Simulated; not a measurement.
A plane-wave DFT run (scalar-relativistic PAW potentials unless the input names others): input and command.

```yaml
crystal:
  lattice:
    - [3.5158692069, 0.0, 0.0]
    - [0.0, 3.5158692069, 0.0]
    - [0.0, 0.0, 12.9176327412]
  atoms:
    - { symbol: Ge, position: [0.0, 0.0, 0.5] }
    - { symbol: Ge, position: [0.5, 0.5, 0.0] }
    - { symbol: S, position: [0.0, 0.5, 0.8898143027] }
    - { symbol: S, position: [0.0, 0.5, 0.3898143027] }
    - { symbol: S, position: [0.5, 0.0, 0.6101856973] }
    - { symbol: S, position: [0.5, 0.0, 0.1101856973] }
basis:
  ecutwfc: 420
kpoints:
  mp_grid: { grid: [8, 8, 4] }
hamiltonian:
  xc: pbe
scf:
  occupations: { method: fermi_dirac, width: 0.05 }
  eigensolver: { kind: davidson }
output:
  forces: true
  eigenvalues: true
  stress: true
```

```bash
dft run input.yaml --threads 1 --pin off --max-ram 2560MiB --backend cpu --events-out ev --progress --plain --runs-dir out
```

Abridged log:
```
Basis set: ecut = 420 eV, 3095 PW (Γ), exchange–correlation on 48×48×180 points (8 copies of the dense FFT grid, shifted against one another)
Bands: 32, of which v1, the nominal top of the filled ones, is band 26 counted from 1 (25 counted from 0)
Symmetry: 16 space group operations
k-points: 45 of 256
SCF iter   1: F=—  HF=-12199.917544 eV  |F-HF|=—  |Δ(HF+E_count)|=         —  Δρ=1.22e-3  dr2=2.03e-3  ethr=1.77e-3  ⟨swp⟩=7.8  Hψ=6369  notcnv=0
SCF iter   2: F=—  HF=-12199.918097 eV  |F-HF|=—  |Δ(HF+E_count)|=   5.53e-4  Δρ=6.89e-4  dr2=5.13e-4  ethr=3.91e-6  ⟨swp⟩=5.2  Hψ=4762  notcnv=0  defer=20
SCF iter   3: F=—  HF=-12199.918542 eV  |F-HF|=—  |Δ(HF+E_count)|=   4.45e-4  Δρ=1.87e-4  dr2=7.19e-5  ethr=9.87e-7  ⟨swp⟩=3.1  Hψ=3066  notcnv=0  defer=3
automatic band count: iteration 3 solves 31 bands in place of 32: the levels show a gap, and the empty bands left out lie too high to hold charge; the band table lists the bands solved (type scf.n_extra_bands for more)
SCF iter   4: F=—  HF=-12199.919150 eV  |F-HF|=—  |Δ(HF+E_count)|=   6.08e-4  Δρ=6.91e-5  dr2=1.31e-5  ethr=1.38e-7  ⟨swp⟩=3.0  Hψ=3295  notcnv=0  defer=2
SCF iter   5: F=—  HF=-12199.919154 eV  |F-HF|=—  |Δ(HF+E_count)|=   3.89e-6  Δρ=2.59e-5  dr2=1.36e-6  ethr=2.53e-8  ⟨swp⟩=3.0  Hψ=3518  notcnv=0  defer=1
SCF iter   6: F=—  HF=-12199.919154 eV  |F-HF|=—  |Δ(HF+E_count)|=   2.51e-7  Δρ=1.82e-5  dr2=7.19e-7  ethr=2.61e-9  ⟨swp⟩=4.0  Hψ=3871  notcnv=0  defer=1
SCF iter   7: F=-12199.919154 eV  HF=-12199.919154 eV  |F-HF|=1.29e-8  |Δ(HF+E_count)|=   1.22e-7  Δρ=2.32e-6  dr2=1.06e-8  ethr=2.14e-11  ⟨swp⟩=3.8  Hψ=6669  notcnv=0
the search or the solves at the SCF's close seem to have found levels that the self-consistency loop had missed (the run counts 2). By its estimate they hold under 1e-12 electrons; where the run keeps them, the occupations were computed again with them
SCF 1 converged in 7 iterations: F = -12199.919154 eV  dr2 = 1.06e-8
  Residual-converged pass: ⟨swp⟩=2.6  Hψ=2535  notcnv=0  max |occ|·‖R‖ = 6.7e-6 eV (tolerance 6.7e-6 eV) dr2=1.06e-8  dr2_onsite=3.36e-10  max |Δocc| = 3.8e-11
SCF converged after 7 iterations
Free energy (F): -12199.919154 eV
Harris-Foulkes:  -12199.919154 eV  (|F-HF|=1.29e-8)
Internal energy: -12199.919152 eV  (E = F + TS)
E sigma→0 (E₀):  -12199.919153 eV
Entropy (-TS):   -0.000001 eV ( 0.000 meV/atom)
Fermi energy:    4.346315 eV
--- Forces (eV/Å), atoms counted from 1 ---
  atom   1  Ge     0.00000000     0.00000000     0.00000000
  atom   2  Ge     0.00000000     0.00000000     0.00000000
  atom   3  S      0.00000000     0.00000000    -0.00389349
  atom   4  S      0.00000000     0.00000000    -0.00389349
  atom   5  S      0.00000000     0.00000000     0.00389349
  atom   6  S      0.00000000     0.00000000     0.00389349
--- Stress (GPa, compression-positive) ---
        0.004902       0.000000       0.000000
        0.000000       0.004902       0.000000
        0.000000       0.000000       0.035468
  P = ⅓ Tr σ = 0.0151 GPa (0.151 kbar)
```

Apart from outputs, empty bands and the relaxation, which only the reference makes, the input differs from a reference run on usual settings in scf.occupations.method: "gaussian" → "fermi_dirac"; scf.occupations.width: 0.02 → 0.05; scf.eigensolver.kind: not typed → "davidson". The reference, at the same geometry, ended its own course with pressure 0.02 GPa, largest force 0.004 eV/Å, gap on the mesh 1.08 eV. This run converged in 7 SCF iterations with an energy at zero smearing within 0.01 meV/atom of the reference's, pressure 0.02 GPa, largest force 0.004 eV/Å, gap on the mesh 1.08 eV.

It took 24 s on 1 thread of Intel(R) Xeon(R) Platinum 8259CL CPU @ 2.50GHz (Skylake/Cascade Lake) (shared host), peak memory 0.5 GiB.